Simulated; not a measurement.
Input and command of a plane-wave DFT calculation:

```yaml
crystal:
  lattice:
    - [3.91576822, 0.0, 0.0]
    - [0.0, 3.91576822, 0.0]
    - [0.0, 0.0, 3.91576822]
  atoms:
    - { symbol: Hf, position: [0.0, 0.0, 0.0] }
    - { symbol: Rh, position: [0.0, 0.5, 0.5] }
    - { symbol: Rh, position: [0.5, 0.0, 0.5] }
    - { symbol: Rh, position: [0.5, 0.5, 0.0] }
basis:
  ecutwfc: 500
kpoints:
  mp_grid: { grid: [14, 14, 14] }
hamiltonian:
  xc: r2scan
scf:
  occupations: { method: gaussian, width: 0.1 }
output:
  forces: true
  stress: true
  eigenvalues: true
```

```bash
dft run input.yaml --threads 1 --pin off --max-ram 2560MiB --backend cpu --events-out ev --progress --plain --runs-dir out
```

Processor: Arm Neoverse V1, 1 thread, on a host shared with other jobs.

Question: How long does it run, and how much memory does it take?

Answer: About 46 s on 1 thread of Arm Neoverse V1 (shared host), peak memory 0.66 GiB. It solves 47 bands at 120 k points (the mesh reduced by symmetry) with about 1503 plane waves, in 7 SCF iterations.
